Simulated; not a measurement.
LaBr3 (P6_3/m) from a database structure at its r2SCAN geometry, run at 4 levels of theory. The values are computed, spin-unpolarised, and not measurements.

The r2SCAN input:
```yaml
crystal:
  lattice:
    - [8.0774412088, 0.0, 0.0]
    - [-4.0387206044, 6.9952692844, 0.0]
    - [0.0, 0.0, 4.5099889884]
  atoms:
    - { symbol: La, position: [0.6666666667, 0.3333333333, 0.75] }
    - { symbol: La, position: [0.3333333333, 0.6666666667, 0.25] }
    - { symbol: Br, position: [0.6120402261, 0.6992124872, 0.75] }
    - { symbol: Br, position: [0.912827739, 0.6120402261, 0.25] }
    - { symbol: Br, position: [0.3879597739, 0.3007875128, 0.25] }
    - { symbol: Br, position: [0.087172261, 0.3879597739, 0.75] }
    - { symbol: Br, position: [0.3007875128, 0.912827739, 0.75] }
    - { symbol: Br, position: [0.6992124872, 0.087172261, 0.25] }
kpoints:
  mp_grid: { grid: [6, 6, 6] }
  band_path:
    path:
      - [0.0, 0.0, 0.0]
      - [0.5, 0.0, 0.0]
      - [0.3333333333, 0.3333333333, 0.0]
      - [0.0, 0.0, 0.5]
      - [0.5, 0.0, 0.5]
      - [0.3333333333, 0.3333333333, 0.5]
    npoints: 1
hamiltonian:
  xc: r2scan
scf:
  occupations: { method: fixed }
  n_extra_bands: 6
output:
  forces: true
  stress: true
  eigenvalues: true
```

Main results, then, where recorded, the levels near the gap in eV from the Fermi energy (columns number the bands from 0), one row a point of the path (Γ, M, K, A, L, H):
```
Crystal: 8 atoms, lattice volume = 254.832 Å³
Symmetry: 12 space group operations
Space group: P63/m (ITA 176)
```
```
Basis set: ecut = 500 eV, 6479 PW (Γ)
k-points: 32 of 216
SCF converged after 7 iterations
Free energy (F): -29304.928157 eV
Fermi energy:    3.947157 eV
--- Forces (eV/Å), atoms counted from 1 ---
  atom   1  La      0.00000      0.00000      0.00000
  atom   2  La      0.00000      0.00000      0.00000
  atom   3  Br      0.00060      0.00007      0.00000
  atom   4  Br      0.00024      0.00056      0.00000
  atom   5  Br    -0.00060    -0.00007      0.00000
  atom   6  Br    -0.00024    -0.00056      0.00000
  atom   7  Br    -0.00036      0.00049      0.00000
  atom   8  Br      0.00036    -0.00049      0.00000
--- Stress (GPa, compression-positive) ---
       -0.003019       0.000000       0.000000
        0.000000      -0.003019       0.000000
        0.000000       0.000000       0.004155
  P = ⅓ Tr σ = -0.0006 GPa (-0.006 kbar)
```
```tsv
band_27	band_28	band_29	band_30	band_31	band_32	band_33	band_34
-0.947	-0.504	-0.139	0.000	0.000	3.566	3.621	3.626
-0.853	-0.629	-0.572	-0.296	-0.017	3.606	3.608	3.630
-0.783	-0.771	-0.417	-0.159	-0.159	3.608	3.608	3.631
-1.005	-0.573	-0.573	-0.573	-0.573	3.542	3.542	3.688
-0.898	-0.525	-0.525	-0.290	-0.290	3.578	3.578	3.656
-0.861	-0.378	-0.378	-0.370	-0.370	3.585	3.585	3.651
```

With r2SCAN the valence top lies at Γ and the conduction bottom at A, 3.54 eV higher; the smallest vertical gap, at Γ, is 3.57 eV. The lowest empty level at Γ lies only 24 meV higher, so the place of the conduction bottom isn't settled.

HSE06. Against the first input these blocks differ (the band path and keys that only write files left aside):
```yaml
kpoints:
  mp_grid: { grid: [3, 3, 4] }
hamiltonian:
  xc: hse06
```

```
Basis set: ecut = 420 eV, 5049 PW (Γ)
k-points: 9 of 36
Exchange kernel: α = 0.2500, screened, ω = 0.2079 Å⁻¹, Wigner–Seitz truncation, v(0) = 1045.3020 eV·Å³, q-mesh 3×3×4
hybrid outer 1: dexx = +4.218e-2 eV, tail = 1.14e-4 eV
hybrid outer 2: dexx = +2.310e-6 eV, tail = 3.00e-8 eV, Δε = 2.24e-3 eV, ΔF = 7.18e-3 eV/Å
hybrid SCF converged: 2 outer / 12 inner (+4 warm-up)
Free energy (F): -29236.688160 eV
Fermi energy:    3.543369 eV
--- Forces (eV/Å), atoms counted from 1 ---
  atom   1  La      0.00000      0.00000      0.00000
  atom   2  La      0.00000      0.00000      0.00000
  atom   3  Br    -0.04749    -0.04146      0.00000
  atom   4  Br      0.01216    -0.06186      0.00000
  atom   5  Br      0.04749      0.04146      0.00000
  atom   6  Br    -0.01216      0.06186      0.00000
  atom   7  Br      0.05965    -0.02039      0.00000
  atom   8  Br    -0.05965      0.02039      0.00000
--- Stress (GPa, compression-positive) ---
       -0.271986       0.000000       0.000000
        0.000000      -0.271986       0.000000
        0.000000       0.000000      -0.288655
  P = ⅓ Tr σ = -0.2775 GPa (-2.775 kbar)
```
```tsv
band_27	band_28	band_29	band_30	band_31	band_32	band_33	band_34
-1.000	-0.559	-0.143	0.000	0.000	4.634	5.009	5.009
-0.889	-0.659	-0.585	-0.310	-0.029	4.834	5.002	5.177
-0.820	-0.820	-0.425	-0.171	-0.171	4.992	4.992	5.020
-1.067	-0.613	-0.613	-0.613	-0.613	5.489	5.489	5.645
-0.959	-0.565	-0.565	-0.296	-0.296	5.487	5.487	5.610
-0.947	-0.396	-0.396	-0.381	-0.381	5.568	5.568	5.588
```

With HSE06 the gap is 4.63 eV and direct, at Γ. The mean stress, -0.3 GPa, is small, and the program warns that its thresholds are loose for a hybrid's stress.

DDH-PBE0. Against the first input these blocks differ (the band path and keys that only write files left aside):
```yaml
crystal:
  # lattice and atoms as above
  host: atoms
kpoints:
  mp_grid: { grid: [3, 3, 4] }
hamiltonian:
  xc:
    exchange: pbe
    correlation: pbe
    exx: { coeff: inverse_dielectric }
```

```
ε∞ on k-mesh 6×6×4 of a primitive cell: xx 4.2932, yy 4.2932, zz 4.7518; 3/Tr ε∞, of that cell with its empty space = 0.22491910372112248
Basis set: ecut = 420 eV, 5049 PW (Γ)
k-points: 9 of 36
Exchange kernel: α = 0.2249, full range, Wigner–Seitz truncation, v(0) = 15016.5398 eV·Å³, q-mesh 3×3×4
hybrid outer 1: dexx = +4.847e-2 eV, tail = 1.07e-4 eV
hybrid outer 2: dexx = +2.408e-6 eV, tail = 4.57e-8 eV, Δε = 1.57e-3 eV, ΔF = 6.98e-3 eV/Å
hybrid SCF converged: 2 outer / 12 inner (+4 warm-up)
Free energy (F): -29232.085033 eV
Fermi energy:    3.285468 eV
--- Forces (eV/Å), atoms counted from 1 ---
  atom   1  La      0.00000      0.00000      0.00000
  atom   2  La      0.00000      0.00000      0.00000
  atom   3  Br    -0.03992    -0.03551      0.00000
  atom   4  Br      0.01079    -0.05232      0.00000
  atom   5  Br      0.03992      0.03551      0.00000
  atom   6  Br    -0.01079      0.05232      0.00000
  atom   7  Br      0.05071    -0.01682      0.00000
  atom   8  Br    -0.05071      0.01682      0.00000
--- Stress (GPa, compression-positive) ---
       -0.220822       0.000000       0.000000
        0.000000      -0.220822       0.000000
        0.000000       0.000000      -0.238733
  P = ⅓ Tr σ = -0.2268 GPa (-2.268 kbar)
```
```tsv
band_27	band_28	band_29	band_30	band_31	band_32	band_33	band_34
-1.003	-0.568	-0.140	0.000	0.000	5.172	5.552	5.552
-0.892	-0.661	-0.586	-0.313	-0.030	5.370	5.535	5.702
-0.822	-0.822	-0.425	-0.173	-0.173	5.528	5.528	5.544
-1.075	-0.618	-0.618	-0.618	-0.618	5.923	5.923	6.096
-0.965	-0.569	-0.569	-0.297	-0.297	5.945	5.945	6.050
-0.951	-0.399	-0.399	-0.382	-0.382	6.001	6.001	6.046
```

DDH-PBE0 gives a direct gap of 5.17 eV at Γ. The mean stress, -0.2 GPa, is small, and the program warns that its thresholds are loose for a hybrid's stress.

Q: In the first input these blocks are replaced (the band path and keys that only write files left aside):
```yaml
kpoints:
  mp_grid: { grid: [3, 3, 4] }
hamiltonian:
  xc: pbe0
```
What comes out?

A:
```
Basis set: ecut = 420 eV, 5049 PW (Γ)
k-points: 9 of 36
Exchange kernel: α = 0.2500, full range, Wigner–Seitz truncation, v(0) = 15016.5398 eV·Å³, q-mesh 3×3×4
hybrid outer 1: dexx = +6.446e-2 eV, tail = 1.62e-4 eV
hybrid outer 2: dexx = +4.166e-6 eV, tail = 7.89e-8 eV, Δε = 1.87e-3 eV, ΔF = 7.96e-3 eV/Å
hybrid SCF converged: 2 outer / 12 inner (+4 warm-up)
Free energy (F): -29233.976720 eV
Fermi energy:    3.171036 eV
--- Forces (eV/Å), atoms counted from 1 ---
  atom   1  La      0.00000      0.00000      0.00000
  atom   2  La      0.00000      0.00000      0.00000
  atom   3  Br    -0.04455    -0.03948      0.00000
  atom   4  Br      0.01191    -0.05832      0.00000
  atom   5  Br      0.04455      0.03948      0.00000
  atom   6  Br    -0.01191      0.05832      0.00000
  atom   7  Br      0.05647    -0.01885      0.00000
  atom   8  Br    -0.05647      0.01885      0.00000
--- Stress (GPa, compression-positive) ---
       -0.283192       0.000000       0.000000
        0.000000      -0.283192       0.000000
        0.000000       0.000000      -0.296903
  P = ⅓ Tr σ = -0.2878 GPa (-2.878 kbar)
```
```tsv
band_27	band_28	band_29	band_30	band_31	band_32	band_33	band_34
-1.010	-0.572	-0.141	0.000	0.000	5.362	5.739	5.739
-0.897	-0.665	-0.589	-0.315	-0.030	5.563	5.735	5.913
-0.828	-0.828	-0.427	-0.174	-0.174	5.724	5.724	5.757
-1.084	-0.622	-0.622	-0.622	-0.622	6.259	6.259	6.411
-0.972	-0.574	-0.574	-0.298	-0.298	6.244	6.244	6.381
-0.962	-0.402	-0.402	-0.383	-0.383	6.341	6.341	6.342
```
PBE0 gives a direct gap of 5.36 eV at Γ. The mean stress, -0.3 GPa, is small, and the program warns that its thresholds are loose for a hybrid's stress.

Small level splittings and stresses of the hybrids carry the error of their coarser meshes.

Totals of different functionals can't be compared.

The runs are scalar-relativistic, without spin-orbit coupling.

Time and hardware: 8 timed runs behind this (inputs of 8 atoms) took 16 s to 4.5 min of wall time each (median 47 s), on 2 threads of AMD EPYC 7R13 (Zen 3), plus one NVIDIA H100 GPU for 3 of the runs. Among them: PBE band structure, 16 s on 2 threads; r2SCAN single point, 21 s on 2 threads; PBE0 single point, 45 s on one NVIDIA H100 GPU, with 2 threads; PBE relaxation, 45 s on 2 threads; HSE06 single point, 48 s on one NVIDIA H100 GPU, with 2 threads; r2SCAN relaxation, 89 s on 2 threads. Launch command of the longest: `dft run input.yaml --threads 2 --pin off --max-ram 29491MiB --backend cpu --events-out ev --progress --plain --runs-dir out`. The times give a sense of scale, and aren't a controlled comparison. The machines were shared, and the program was a development build.
